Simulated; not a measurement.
Runs of the program on AlRu. The structure is cubic, space group Pm-3m (No. 221). Conventional cell: a = 2.992 Å, b = 2.992 Å, c = 2.992 Å, α = 90.00°, β = 90.00°, γ = 90.00°. Ru (site symmetry m-3m) has 8 Al at 2.59 Å as nearest neighbours. Around Al (site symmetry m-3m) lie 8 Ru at 2.59 Å.

| task | level | potentials or basis | spin | U | cell | k mesh | cutoff (eV) | smearing | basis error allowed | gap on the mesh (eV) | pressure (GPa) |
| --- | --- | --- | --- | --- | --- | --- | --- | --- | --- | --- | --- |
| single point | PBE | all-electron LAPW, scalar-relativistic | off | - | as given | 9 × 9 × 9 | 241 | gaussian 0.1 eV | 0.001 eV/atom | none | 2.5 |
| single point | PBE | all-electron LAPW, relativistic spinors | SOC, no magnetisation | - | as given | 7 × 7 × 7 | 241 | methfessel-paxton 0.2 eV | 0.001 eV/atom | none | 2.5 |
| single point | LDA | all-electron LAPW, scalar-relativistic | off | - | as given | 9 × 9 × 9 | 241 | gaussian 0.1 eV | 0.001 eV/atom | none | (a) |
| single point | PBE | all-electron LAPW, scalar-relativistic | off | - | as given | 9 × 9 × 9 | 241 | fermi-dirac 0.05 eV | 0.001 eV/atom | none | 2.5 |
| density of states | r2SCAN+U | all-electron LAPW, scalar-relativistic | off | Ru d U = 3.5 eV | as given | 9 × 9 × 9 | 241 | gaussian 0.05 eV | 0.001 eV/atom | none | -3.6 |
| single point | PBE | all-electron LAPW, scalar-relativistic | off | - | atoms moved at random, drawn with an rms of 0.05 Å | 9 × 9 × 9 | 258 | fermi-dirac 0.05 eV | 0.001 eV/atom | none | 3.1 |

Problem. Estimate the missing entries.

Solution. (a) -8.2.

Caveats: the k mesh is thin for a metal, which can move the energy by tens of meV per atom (some runs); U is the effective U less J, on atomic orbitals that reach past the spheres (some runs); U without spin polarisation on a metal has little footing (some runs); the U is typed as a test and isn't derived for this compound (some runs).

A k mesh can miss the band edges, and rows without SOC leave out spin-orbit coupling on Ru.

A gap of «none» marks a metal or a gap under the smearing width.

Run times: 6 timed runs behind this (inputs of 2 atoms) needed 5.3 to 96 s of wall time each (median 9.3 s), on one thread of Arm Neoverse V1 or Arm Neoverse V2. Of these: LDA single point, 5.3 s; PBE single point (3 runs), 5.5 to 96 s each; PBE single point with spin-orbit coupling, 34 s. Launch command: `dft run input.yaml --threads 1 --pin off --max-ram 3072MiB --backend cpu --events-out ev --progress --plain --runs-dir out`. Each time covers all that its run computed. The hosts were shared, and the program was a development build.
